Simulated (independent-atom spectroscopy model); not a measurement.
Calculated for a thin film: kinematic factor at the mean atomic weight, Rutherford cross section in the laboratory frame with L'Ecuyer screening, area = atoms × cross section. Energy loss, isotope splitting and nuclear resonances are left out, resolution is ideal, and atoms about as light as the ion give no peak. Conditions: 2 MeV ⁴He ions, scattering angle 120°.

Q: Which composition gives this spectrum?

| energy (keV) | relative intensity |
| --- | --- |
| 1721 | 56.5 |
| 1820 | 20.8 |
| 1886 | 100.0 |

In this model the signal per atom, relative to the largest, is 0.188 for the peak at 1721, 0.415 for the peak at 1820, 1.00 for the peak at 1886.

A. Tl₅Te₂Br
B. Tl₂TeBr₁₂
C. Tl₂TeBr₆
D. Tl₂TeBr₂

A: C. Assignments: 1721 Br, 1820 Te, 1886 Tl. Intensity over signal per atom gives Br 56.5/0.188 ≈ 300, Te 20.8/0.415 ≈ 50, Tl 100.0/1.00 ≈ 100, in the ratio 6 : 1 : 2.
